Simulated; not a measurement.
# Zn (C2/m): notebook

Runs on Zn. Level: PBEsol. Tasks: relaxation of cell and atoms.

All numbers are computed with an electronic-structure code; they aren't measurements. Logs are shortened: lines on timing, memory, paths and dates and some standing lists are left out, and cuts for length are marked.

## (1) Starting point

The structure is monoclinic, space group C2/m (No. 12). The conventional cell has a = 4.536 Å, b = 2.617 Å, c = 7.472 Å, α = 90.00°, β = 102.30°, γ = 90.00°. Zn (site symmetry m) has 12 Zn at 2.62 to 2.89 Å as nearest neighbours. Around Zn (site symmetry 2/m) lie 12 Zn at 2.62 to 2.89 Å.

This isn't the form of Zn at room conditions, which is hcp.

## (2) Relaxation of cell and atoms, PBEsol

Input file input.yaml:

```yaml
crystal:
  lattice:
    - [2.2681701736, -1.30848701, 0.0]
    - [2.2681701736, 1.30848701, 0.0]
    - [-1.5917165425, 0.0, 7.3004081919]
  atoms:
    - { symbol: Zn, position: [0.77801786, 0.77801786, 0.33450498] }
    - { symbol: Zn, position: [0.22198214, 0.22198214, 0.66549502] }
    - { symbol: Zn, position: [0.0, 0.0, 0.0] }
hamiltonian:
  xc: pbesol
  pseudopotentials: { kind: paw }
kpoints:
  mp_grid: { grid: [12, 12, 4] }
scf:
  occupations: { method: fermi_dirac, width: 0.05 }
output:
  forces: true
  stress: true
  eigenvalues: true
  write_density: true
  write_potential: true
  elf: true
  volumetric_format: npy
relax:
  f_tol: 0.01
  max_steps: 40
  cell: { stress_tol: 0.05 }
```

Potentials or basis: built-in PAW.

The run is started by

```console
$ dft run input.yaml --threads 2 --pin off --max-ram 5632MiB --backend cpu --events-out ev --progress --plain --runs-dir out
```

Log:

```text
Warning: RAYON_NUM_THREADS=2 ignored (pool sized by the plan → 2); use --threads N
Engine: dft, x86_64-unknown-linux-gnu
Pseudopotentials: kind: paw
Pseudopotential: Zn, paw, valence charge 12, recommended cutoff 420 eV (normal), Zn.paw
Functional definition: PBEsol
  exchange = pbesol_x
  correlation = pbesol_c
Crystal: 3 atoms, lattice volume = 43.333 Å³
Basis set: ecut = 420 eV, 871 PW (Γ), exchange–correlation on 36×36×100 points (8 copies of the dense FFT grid, shifted against one another)
Bands: 22, of which v1, the nominal top of the filled ones, is band 18 counted from 1 (17 counted from 0)
Symmetry: 4 space group operations
Space group: C2/m (ITA 12), of the structure as read, at distance tolerance 3.5e-5 Å
k-points: 164 of 576
Non-local potential: Zn, projectors of the file, l = 0: 2, l = 1: 2, l = 2: 3, l = 3: 1
PAW form: soft (Blöchl's): semilocal exchange-correlation on the pseudo side does not see the compensation charge
PAW frozen core: Zn, regenerated for the run's functional, and the local potential with it (the file was generated under x = pbe(κ = 0.804, μ = 0.2195149727645171), c = pbe(β = 0.06672455060314922))
PAW one-centre angular grid: Zn, 590 points (default); XC on 64 Gauss nodes
Initial density: superposition of atomic densities (neutral atoms: chi_scale 0, normalization atom), corrected by the library's trained network
Initial wavefunctions: pseudopotential atomic-orbital guess
Functional: x = pbesol(κ = 0.804, μ = 0.12345679012345678), c = pbesol(β = 0.046)
SCF iter   1: F=—  HF=-9842.684211 eV  |F-HF|=—  |Δ(HF+E_count)|=         —  Δρ=5.54e-3  dr2=7.28e-3  ethr=1.77e-3  ⟨swp⟩=5.6  Hψ=15751  notcnv=0
preconditioner: auto → none  [metal: Δε(μ)=0.018 eV  Ē_g=11.727 eV  σ=0.050 eV  W_gap=0.09  n_scr=6 (ndim 8)  ℏωp=33.8 eV  f_vac=0.000  D(μ)=0.92/eV (n_scr^D=4)  sad-step TF]
SCF iter   2: F=—  HF=-9842.682771 eV  |F-HF|=—  |Δ(HF+E_count)|=   1.44e-3  Δρ=8.43e-4  dr2=2.07e-4  ethr=2.02e-5  ⟨swp⟩=2.0  Hψ=8523  notcnv=0
SCF iter   3: F=—  HF=-9842.682309 eV  |F-HF|=—  |Δ(HF+E_count)|=   4.61e-4  Δρ=6.53e-4  dr2=2.12e-4  ethr=5.75e-7  ⟨swp⟩=2.0  Hψ=6588  notcnv=0
SCF iter   4: F=—  HF=-9842.682364 eV  |F-HF|=—  |Δ(HF+E_count)|=   5.50e-5  Δρ=5.19e-4  dr2=6.81e-4  ethr=5.75e-7  ⟨swp⟩=2.0  Hψ=6441  notcnv=0  recentre
SCF iter   5: F=—  HF=-9842.682242 eV  |F-HF|=—  |Δ(HF+E_count)|=   1.23e-4  Δρ=8.67e-5  dr2=1.26e-6  ethr=5.75e-7  ⟨swp⟩=2.8  Hψ=6421  notcnv=0
SCF iter   6: F=—  HF=-9842.682249 eV  |F-HF|=—  |Δ(HF+E_count)|=   7.09e-6  Δρ=5.16e-5  dr2=5.28e-7  ethr=3.51e-9  ⟨swp⟩=2.0  Hψ=6551  notcnv=0
SCF iter   7: F=-9842.682249 eV  HF=-9842.682249 eV  |F-HF|=1.82e-8  |Δ(HF+E_count)|=   3.87e-7  Δρ=9.55e-6  dr2=2.39e-8  ethr=2.78e-10  ⟨swp⟩=6.8  Hψ=27274  notcnv=0
SCF 1 converged in 7 iterations: F = -9842.682249 eV  dr2 = 2.39e-8
relax step   1: F+E_penalty+E_count = -9842.68224917 eV  Δ(F+E_penalty+E_count) = +0.000e0 eV  max|allowed force component| = 9.637e-3 eV/Å  Δτ_max = 0.0000 Å  P = -1.271 GPa  Ω = 43.333 Å³  (7 SCF iters, dr2 threshold 1.00e-7 eV, accepted)
Crystal: 3 atoms, lattice volume = 43.328 Å³
Basis set: ecut = 420 eV, 873 PW (Γ), exchange–correlation on 36×36×100 points (8 copies of the dense FFT grid, shifted against one another)
Initial density: handed on by an earlier stage of this run
Initial wavefunctions: those handed on with the density
iter 1 solved again at ethr=2.09e-6 eV; its pass at ethr=3.10e-3 eV (dr2=7.51e-4 eV) is discarded
SCF iter   1: F=—  HF=-9842.702945 eV  |F-HF|=—  |Δ(HF+E_count)|=         —  Δρ=1.42e-3  dr2=7.52e-4  ethr=2.09e-6  ⟨swp⟩=2.0  Hψ=22362  notcnv=0
preconditioner: auto → none  [metal: Δε(μ)=0.001 eV  Ē_g=11.810 eV  σ=0.050 eV  W_gap=0.01  n_scr=6 (ndim 8)  ℏωp=33.8 eV  f_vac=0.000  D(μ)=0.53/eV (n_scr^D=2)]
SCF iter   2: F=—  HF=-9842.702768 eV  |F-HF|=—  |Δ(HF+E_count)|=   1.77e-4  Δρ=5.00e-4  dr2=1.15e-4  ethr=2.09e-6  ⟨swp⟩=2.2  Hψ=6476  notcnv=0
SCF iter   3: F=—  HF=-9842.702768 eV  |F-HF|=—  |Δ(HF+E_count)|=   2.11e-7  Δρ=5.24e-4  dr2=1.11e-4  ethr=3.20e-7  ⟨swp⟩=2.0  Hψ=6549  notcnv=0
SCF iter   4: F=—  HF=-9842.702739 eV  |F-HF|=—  |Δ(HF+E_count)|=   2.88e-5  Δρ=1.36e-4  dr2=3.36e-5  ethr=3.09e-7  ⟨swp⟩=2.0  Hψ=6305  notcnv=0
SCF iter   5: F=-9842.702732 eV  HF=-9842.702733 eV  |F-HF|=5.21e-8  |Δ(HF+E_count)|=   6.29e-6  Δρ=3.59e-5  dr2=2.21e-7  ethr=8.33e-10  ⟨swp⟩=8.9  Hψ=30204  notcnv=0
SCF 2 converged in 5 iterations: F = -9842.702732 eV  dr2 = 2.21e-7
[... 51 lines left out ...]
SCF iter   4: F=—  HF=-9842.713399 eV  |F-HF|=—  |Δ(HF+E_count)|=   1.90e-8  Δρ=6.58e-6  dr2=2.33e-8  ethr=1.92e-10  ⟨swp⟩=2.0  Hψ=6510  notcnv=0
SCF iter   5: F=—  HF=-9842.713399 eV  |F-HF|=—  |Δ(HF+E_count)|=   4.15e-9  Δρ=4.40e-6  dr2=3.08e-8  ethr=6.47e-11  ⟨swp⟩=2.5  Hψ=6428  notcnv=0
SCF iter   6: F=—  HF=-9842.713399 eV  |F-HF|=—  |Δ(HF+E_count)|=   5.23e-9  Δρ=1.09e-6  dr2=1.90e-9  ethr=6.47e-11  ⟨swp⟩=1.7  Hψ=4327  notcnv=0
SCF iter   7: F=—  HF=-9842.713399 eV  |F-HF|=—  |Δ(HF+E_count)|=  3.15e-10  Δρ=2.67e-7  dr2=3.14e-11  ethr=5.29e-12  ⟨swp⟩=1.5  Hψ=3931  notcnv=0
SCF iter   8: F=-9842.713399 eV  HF=-9842.713399 eV  |F-HF|=1.82e-12  |Δ(HF+E_count)|=  5.46e-12  Δρ=6.98e-8  dr2=1.04e-12  ethr=1.00e-12  ⟨swp⟩=6.3  Hψ=19177  notcnv=0
SCF 7 converged in 8 iterations: F = -9842.713399 eV  dr2 = 1.04e-12
relax step   7: F+E_penalty+E_count = -9842.71339884 eV  Δ(F+E_penalty+E_count) = -3.073e-7 eV  max|allowed force component| = 7.400e-4 eV/Å  Δτ_max = 0.0017 Å  P = -0.002 GPa  Ω = 43.359 Å³  energy of the carried Pulay correction = -3.187e-4 eV  (8 SCF iters, accepted)
Basis set: ecut = 420 eV, 871 PW (Γ), exchange–correlation on 36×36×108 points (8 copies of the dense FFT grid, shifted against one another)
Initial wavefunctions: pseudopotential atomic-orbital guess (no wavefunctions were taken with the density)
iter 1 solved again at ethr=1.38e-8 eV; its pass at ethr=3.10e-3 eV (dr2=4.97e-6 eV) is discarded
SCF iter   1: F=—  HF=-9842.713782 eV  |F-HF|=—  |Δ(HF+E_count)|=         —  Δρ=5.08e-4  dr2=2.46e-6  ethr=1.38e-8  ⟨swp⟩=3.5  Hψ=27793  notcnv=0
preconditioner: auto → none  [metal: Δε(μ)=0.082 eV  Ē_g=11.841 eV  σ=0.050 eV  W_gap=0.38  n_scr=6 (ndim 8)  ℏωp=33.8 eV  f_vac=0.000  D(μ)=0.29/eV (n_scr^D=2)]
SCF iter   2: F=—  HF=-9842.713822 eV  |F-HF|=—  |Δ(HF+E_count)|=   4.04e-5  Δρ=2.55e-4  dr2=7.60e-7  ethr=6.83e-9  ⟨swp⟩=2.0  Hψ=6056  notcnv=0
SCF iter   3: F=—  HF=-9842.713838 eV  |F-HF|=—  |Δ(HF+E_count)|=   1.56e-5  Δρ=5.33e-5  dr2=4.94e-7  ethr=2.11e-9  ⟨swp⟩=2.0  Hψ=6457  notcnv=0
SCF iter   4: F=—  HF=-9842.713838 eV  |F-HF|=—  |Δ(HF+E_count)|=   3.03e-8  Δρ=3.83e-6  dr2=1.26e-8  ethr=1.37e-9  ⟨swp⟩=2.0  Hψ=6329  notcnv=0
SCF iter   5: F=—  HF=-9842.713838 eV  |F-HF|=—  |Δ(HF+E_count)|=   1.47e-9  Δρ=2.77e-6  dr2=4.24e-10  ethr=3.49e-11  ⟨swp⟩=2.1  Hψ=5257  notcnv=0
SCF iter   6: F=-9842.713838 eV  HF=-9842.713838 eV  |F-HF|=8.91e-11  |Δ(HF+E_count)|=   1.50e-9  Δρ=6.53e-7  dr2=1.99e-11  ethr=1.00e-12  ⟨swp⟩=4.7  Hψ=20551  notcnv=0
SCF 8 converged in 6 iterations: F = -9842.713838 eV  dr2 = 1.99e-11
relax step   8: F+E_penalty+E_count = -9842.71383805 eV  Δ(F+E_penalty+E_count) = -4.392e-4 eV  max|allowed force component| = 7.317e-4 eV/Å  Δτ_max = 0.0000 Å  P = +0.009 GPa  Ω = 43.359 Å³  stress off target by 2.38e-2 GPa  SCF on the basis re-selected at this cell (its energy is not comparable with the rows above)  (6 SCF iters)
basis re-selected at this cell: Δ(F+E_penalty+E_count) = -4.392e-4 eV, ΔP = +0.011 GPa vs the last step (what re-selecting the basis moved, of the pressure what is left beyond the Pulay correction that the steps carried, after the strain that the cell walked since its last selection, with what the two solves' SCF thresholds leave and, on support functions, any second-order correction that the steps lacked; it is no measure of the basis error at this ecutwfc). The dense FFT grid was sized anew with the basis: this SCF ran on 18×18×54 points, the steps before it on 18×18×50, so part of this shift can come from that change (see relax.cell in the input reference). This SCF's stress stands 2.38e-2 GPa from its target on what of the cell is left free (relax.cell.stress_tol is 5.00e-2 GPa) and its largest allowed force component is 7.32e-4 eV/Å (relax.f_tol is 1.00e-2 eV/Å): within both
SCF converged after 6 iterations
Free energy (F): -9842.713838 eV
Harris-Foulkes:  -9842.713838 eV  (|F-HF|=8.91e-11)
Internal energy: -9842.711296 eV  (E = F + TS)
E sigma→0 (E₀):  -9842.712567 eV
Entropy (-TS):   -0.002542 eV (-0.847 meV/atom)
Fermi energy:    11.625185 eV
--- Per-component energies (eV) ---
  E_band       = 162.617002
  E_kinetic    = 395.313207
  E_local      = -4535.966392  (includes V_loc(G=0)·N_el)
  E_nonlocal   = 1833.351910
  E_hartree    = 1900.282962
  E_xc         = -410.371721
  E_vxc        = -161.729218  (∫ρ·V_xc dr)
  E_paw        = -5361.130355  (= ΣΔE_a)
  E_vpaw       = -1168.917217  (= ΣTr[D̂ρ^β])
  E_aug_tail   = -0.001147  (compensation charges beyond the density's cutoff)
  E_ewald      = -3666.581824
  E_core_change = 2.392065  (= ΣΔE_core)
  E_smearing   = -0.002542  (= −TS)
  E_closure    = -0.000000  (closes the sum)
  Σ components = -9842.713838   (vs F -9842.713838, Δ=0.00e0)
--- Forces (eV/Å), atoms counted from 1 ---
  atom   1  Zn    -0.00073168     0.00000000    -0.00049127
  atom   2  Zn     0.00073168    -0.00000000     0.00049127
  atom   3  Zn     0.00000000     0.00000000    -0.00000000
  max |Σ_I F_I| component: 1.08e-19 eV/Å
--- Stress (GPa, compression-positive) ---
       -0.000642      -0.000000       0.008216
       -0.000000       0.006894       0.000000
        0.008216       0.000000       0.021048
  P = ⅓ Tr σ = 0.0091 GPa (0.091 kbar)
--- Band table (eV; the first three rows and the last of 164) ---
  k-point 0: bands = ["0.7977", "2.4564", "2.4667", "3.5200", "3.8376", "3.8433", "3.8470", "3.8529", "3.8762", "3.8814", "4.3474", "4.3497", "4.4787", "4.4789", "4.4809", "4.4809", "4.5442", "4.5741", "12.4853", "12.5378", "23.7646", "27.7163"]
  k-point 1: bands = ["0.9536", "2.0008", "2.6394", "3.5307", "3.8305", "3.8359", "3.8418", "3.8511", "3.8567", "3.8734", "3.8787", "4.3598", "4.3620", "4.4373", "4.4382", "4.5098", "4.5103", "5.9119", "9.9895", "15.3309", "21.5871", "30.0932"]
  k-point 2: bands = ["1.3773", "1.4151", "2.6780", "3.5906", "3.5917", "3.8344", "3.8404", "3.8567", "3.8621", "3.8689", "3.8743", "4.3897", "4.3913", "4.3967", "4.3984", "4.5206", "4.5213", "7.4940", "8.0360", "18.3591", "18.4369", "30.8802"]
  k-point 163: bands = ["2.9676", "2.9938", "3.0099", "3.3115", "3.3623", "3.6806", "4.0932", "4.1467", "4.3490", "4.3661", "4.3785", "4.5345", "4.7619", "4.7728", "4.7768", "8.8471", "9.6155", "10.0212", "12.4151", "12.8137", "13.6490", "17.9965"]
--- Relaxed structure (7 steps of the walk, 7 accepted, 1 SCFs on fresh bases) ---
  F+E_penalty+E_count = -9842.71383805 eV   max|allowed force component| = 7.317e-4 eV/Å   (the final SCF, on the basis selected at the relaxed cell)
  cell:  # Å, volume = 43.3586 Å³
    - [2.228216602432726, -1.2850582118906062, 0.012396092185788183]
    - [2.228216602432726, 1.2850582118906062, 0.012396092185788183]
    - [-1.5237801526765655, 3.0939452122017167e-32, 7.562734781379137]
  atoms:
    - { symbol: Zn, position: [0.7786388691976378, 0.7786388691976378, 0.33441648091784826] }
    - { symbol: Zn, position: [0.22136113080236205, 0.22136113080236205, 0.6655835190821517] }
    - { symbol: Zn, position: [-4.019307804004249e-20, -4.019307804004249e-20, -1.2376045101245712e-20] }
```

Run time: 14 s. Hardware: 2 threads of AMD EPYC 9R45 (Zen 5), shared host; peak memory 0.5 GiB.

Results:

- Free energy: -9842.7138 eV
- Relaxed volume: 14.45 Å³/atom
- Relaxed cell: a = 2.572 Å, b = 2.572 Å, c = 7.715 Å, α = 99.58°, β = 99.58°, γ = 59.95°
- Space group after relaxing (to 0.05 Å): R-3m (No. 166)
- Energy gained by relaxing: 10.5 meV/atom
- Ionic steps: 8
- Pressure after relaxing: 0.0 GPa
- Band gap on the k mesh: none (metal or under the smearing width)

The path:
| step | energy change (eV) | largest force (eV/Å) | volume (Å³) |
| --- | --- | --- | --- |
| 1 | 0.0000 | 0.0107 | 43.33 |
| 2 | -0.0205 | 0.0053 | 43.33 |
| 3 | -0.0281 | 0.0010 | 43.21 |
| 4 | -0.0306 | 0.0035 | 43.39 |
| 5 | -0.0311 | 0.0023 | 43.36 |
| 6 | -0.0312 | 0.0011 | 43.36 |
| 7 | -0.0312 | 0.0008 | 43.36 |
| 8 | -0.0316 | 0.0009 | 43.36 |

Final structure:
```
Zn
1.0
     2.22822   -1.28506    0.01240
     2.22822    1.28506    0.01240
    -1.52378    0.00000    7.56273
Zn
3
Cartesian
  2.9604 0.0000 2.5484
  -0.0277 0.0000 5.0391
  0.0000 0.0000 0.0000
```

Caveat: the plane-wave basis is chosen anew once the cell has moved, so the energies of steps on either side of that aren't comparable; the PAW data sets come from PBE, with cores solved anew for the run's functional, which leaves a small shift of forces and pressure.

## (3) Relaxation of cell and atoms, PBEsol

input.yaml: that of step 2 with these lines changed.

```diff
@@ -11,3 +11,3 @@
   xc: pbesol
-  pseudopotentials: { kind: paw }
+  pseudopotentials: { kind: paw, source: jth, xc_functional: pbe }
 kpoints:
@@ -20,6 +20,2 @@
   eigenvalues: true
-  write_density: true
-  write_potential: true
-  elf: true
-  volumetric_format: npy
 relax:
```

Potentials or basis: JTH PAW.

The run is started by

```console
$ dft run input.yaml --threads 2 --pin off --max-ram 5632MiB --backend cpu --events-out ev --progress --plain --runs-dir out
```

Wall time 44 s (2 threads of AMD EPYC 9R45 (Zen 5), shared host); peak memory 0.87 GiB.

It converged, with:

```yaml
Free_energy: -9838.3200 eV
Relaxed_volume: 14.44 Å³/atom
Relaxed_cell: a = 2.572 Å, b = 2.572 Å, c = 7.711 Å, α = 99.57°, β = 99.57°, γ = 59.94°
Space_group_after_relaxing_to_0.05_Å: R-3m (No. 166)
Energy_gained_by_relaxing: 10.4 meV/atom
Ionic_steps: 8
Pressure_after_relaxing: 0.0 GPa
Band_gap_on_the_k_mesh: none (metal or under the smearing width)
```

Step by step:
```csv
step,energy change (eV),largest force (eV/Å),volume (Å³)
1,0.0000,0.0108,43.33
2,-0.0204,0.0053,43.30
3,-0.0282,0.0015,43.22
4,-0.0308,0.0041,43.33
5,-0.0312,0.0020,43.32
6,-0.0313,0.0052,43.32
7,-0.0313,0.0020,43.32
8,-0.0313,0.0020,43.32
```

Final structure:
```xyz
3
Lattice="2.2278 -1.2848 0.0126 2.2278 1.2848 0.0126 -1.5229 0.0000 7.5591" Properties=species:S:1:pos:R:3 pbc="T T T"
Zn    2.9602    0.0000    2.5479
Zn   -0.0276    0.0000    5.0363
Zn    0.0000    0.0000    0.0000
```

Levels at points of the mesh, in eV from the Fermi level:
```csv
k point,band 16,band 17,band 18,band 19,band 20,band 21
"(0.00, 0.00, 0.00)",-7.15,-7.09,-7.06,0.86,0.92,12.15
"(0.00, 0.00, -0.50)",-7.11,-7.11,-4.14,-3.59,6.74,6.82
"(0.00, -0.50, 0.00)",-2.78,-2.00,-1.59,0.80,1.19,2.03
"(0.00, -0.50, -0.50)",-2.46,-2.31,-1.70,0.11,1.94,3.45
"(-0.50, -0.50, 0.00)",-2.47,-2.32,-1.73,0.10,1.93,3.41
"(-0.50, -0.50, -0.50)",-2.78,-2.01,-1.61,0.79,1.19,2.03
```

Caveat: the plane-wave basis is chosen anew once the cell has moved, so the energies of steps on either side of that aren't comparable.

(Continued in part 2 of 2.)
